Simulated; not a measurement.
**GaAs: band structure with PBEsol**

GaAs:

```xyz
4
Lattice="3.9936 0.0000 0.0000 -1.9968 3.4586 0.0000 0.0000 0.0000 6.5861" Properties=species:S:1:pos:R:3 pbc="T T T"
As    1.9968    1.1529    5.7564
As    0.0000    2.3057    2.4633
Ga    1.9968    1.1529    3.2929
Ga    0.0000    2.3057    6.5860
```

Measurements of this composition are mostly on another form, of space group No. 216.

| Quantity | Value |
| --- | --- |
| Program | unnamed code |
| Task | band structure |
| Functional | PBEsol |
| Potentials or basis | built-in PAW |
| Cutoff | 420 eV (not typed: the program's choice for these potentials) |
| k mesh | 6 × 6 × 3 |
| Occupations | fermi-dirac, width 0.05 eV |
| Spin | spin-orbit coupling, no magnetisation |
| Path | [["G", "M", "K", "G", "A", "L", "H", "A"], ["L", "M"], ["K", "H"]] |
| Points for each segment of the path | 14 |

```yaml
Pressure: -0.3 GPa
Largest_force: 0.010 eV/Å
Band_gap_on_the_k_mesh: 0.28 eV, direct
Band_gap_along_the_path: 0.28 eV, direct
```

Forces on the atoms (eV/Å):
```
As   0.000  0.000 -0.010
As   0.000  0.000 -0.010
Ga   0.000  0.000  0.010
Ga   0.000  0.000  0.010
```

Stress tensor (GPa, compression positive):
```
-0.26  0.00  0.00
 0.00 -0.26  0.00
 0.00  0.00 -0.42
```

Levels at the corners of the path, in eV from the valence-band top:
```csv
point,band 52,band 53,band 54,band 55,band 56,band 57,band 58,band 59,band 60,band 61
Γ,-0.43,-0.10,-0.10,0.00,0.00,0.28,0.28,0.52,0.52,3.25
M,-2.85,-2.57,-2.57,-1.34,-1.34,1.12,1.12,2.11,2.11,3.59
K,-3.21,-3.21,-3.19,-2.95,-2.95,2.00,2.00,4.39,4.62,4.62
Γ,-0.43,-0.10,-0.10,0.00,0.00,0.28,0.28,0.52,0.52,3.25
A,-0.94,-0.72,-0.72,-0.72,-0.72,1.25,1.25,1.25,1.25,4.09
L,-2.37,-2.20,-2.20,-2.20,-2.20,1.09,1.09,1.09,1.09,2.72
H,-3.97,-1.89,-1.89,-1.85,-1.85,1.84,1.84,1.88,1.88,4.48
A,-0.94,-0.72,-0.72,-0.72,-0.72,1.25,1.25,1.25,1.25,4.09
L,-2.37,-2.20,-2.20,-2.20,-2.20,1.09,1.09,1.09,1.09,2.72
M,-2.85,-2.57,-2.57,-1.34,-1.34,1.12,1.12,2.11,2.11,3.59
K,-3.21,-3.21,-3.19,-2.95,-2.95,2.00,2.00,4.39,4.62,4.62
H,-3.97,-1.89,-1.89,-1.85,-1.85,1.84,1.84,1.88,1.88,4.48
```

Wall time 110 s on 2 threads of Arm Neoverse V1 (shared host), peak memory 1 GiB.

Caveat: the PAW data sets come from PBE, with cores solved anew for the run's functional, which leaves a small shift of forces and pressure. As with any semilocal functional, this PBEsol gap is likely too small.
